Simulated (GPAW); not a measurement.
Crystal: LaAs.

```
La As
1.0
     0.00000    3.07550    3.07550
     3.07550    0.00000    3.07550
     3.07550    3.07550    0.00000
La As
1 1
Cartesian
  3.0755 3.0755 3.0755
  0.0000 0.0000 0.0000
```

| Property | Result |
| --- | --- |
| Program | GPAW 26.7.0 |
| Task | single point |
| Functional | PBE |
| Potentials or basis | GPAW PAW data sets (gpaw-data 1.2.1) |
| Cutoff | 800 eV |
| Basis | pw |
| k mesh | 8 × 8 × 8 |
| Occupations | fermi-dirac, width 0.05 eV |
| Spin | no spin polarisation |

On this cell: pressure 1.5 GPa; largest force zero by symmetry; band gap on the k mesh none (metal or under the smearing width).

The same run follows on a disturbed copy (atoms moved at random, drawn with an rms of 0.05 Å):

```
La As
1.0
     0.00000    3.07550    3.07550
     3.07550    0.00000    3.07550
     3.07550    3.07550    0.00000
La As
1 1
Direct
  0.49137 0.49363 0.50858
  0.00824 0.99519 0.00757
```

Q: What changes?

A: The energy (extrapolated to zero smearing) moves by +3.7 meV/atom; pressure 1.6 GPa; largest force 0.213 eV/Å; band gap on the k mesh none (metal or under the smearing width).

Forces in eV/Å, atoms in the order of the input:
```
La   0.005  0.139  0.162
As  -0.005 -0.139 -0.162
```

Stress tensor (GPa, compression positive):
```
 1.46  0.00  0.00
 0.00  1.65 -0.08
 0.00 -0.08  1.72
```

Caveats: one-centre terms of the f shell are cut off.

Of two timed runs behind this (PBE single point; inputs of 2 atoms), the shorter took 20 s of wall time and the longer 2.7 min, on one thread of Intel Xeon 6975P-C (Granite Rapids). The hosts were shared, so the times are rough.
